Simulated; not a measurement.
Crystal: NiPt.

```xyz
2
Lattice="1.3536 0.7815 4.2296 -1.3536 0.7815 4.2296 0.0000 -1.5630 4.2296" Properties=species:S:1:pos:R:3 pbc="T T T"
Pt    0.0000    0.0000    6.3445
Ni    0.0000    0.0000    0.0000
```

The cell comes from a database or a generator and needn't be the stable form of this composition.

Base run:

- Program: an electronic-structure code
- Functional: PBEsol
- Potentials or basis: built-in PAW
- Cutoff: 420 eV (not typed: the program's choice for these potentials)
- k mesh: 10 × 10 × 10
- Occupations: fermi-dirac, width 0.05 eV
- Spin: collinear spin, ferromagnetic start
- Starting moments: [0.0, 2.0] μB
- Fixed moment: 2 μB

Its results: pressure -2.7 GPa; site moments Pt +0.73; Ni +1.21 μB.

Question: After a change of settings the same cell gave: pressure -7.1 GPa; site moments Pt +0.23; Ni +0.80 μB. Which change was it?
A. fixed moment from 2 μB to 0.2 μB; moments at the start from [0.0, 2.0] to [0.0, 0.2]
B. fixed moment from 2 μB to 1 μB; moments at the start from [0.0, 2.0] to [0.0, 1.0]
C. fixed moment from 2 μB to 1.5 μB; moments at the start from [0.0, 2.0] to [0.0, 1.5]
D. fixed moment from 2 μB to 0.5 μB; moments at the start from [0.0, 2.0] to [0.0, 0.5]

Answer: B.

Caveats: the total moment is fixed, so each spin has its own Fermi level; the PAW data sets come from PBE, with cores solved anew for the run's functional, which leaves a small shift of forces and pressure; the thresholds are loose for stress.

Cost: 7 timed runs behind this (PBEsol single point; inputs of 2 atoms) took 4.4 to 6.1 s of wall time each (median 5.3 s), on 2 threads of AMD EPYC 7R13 (Zen 3). Launch command: `dft run input.yaml --threads 2 --pin off --max-ram 5632MiB --backend cpu --events-out ev --progress --plain --runs-dir out`. The hosts were shared, and the program was a development build.
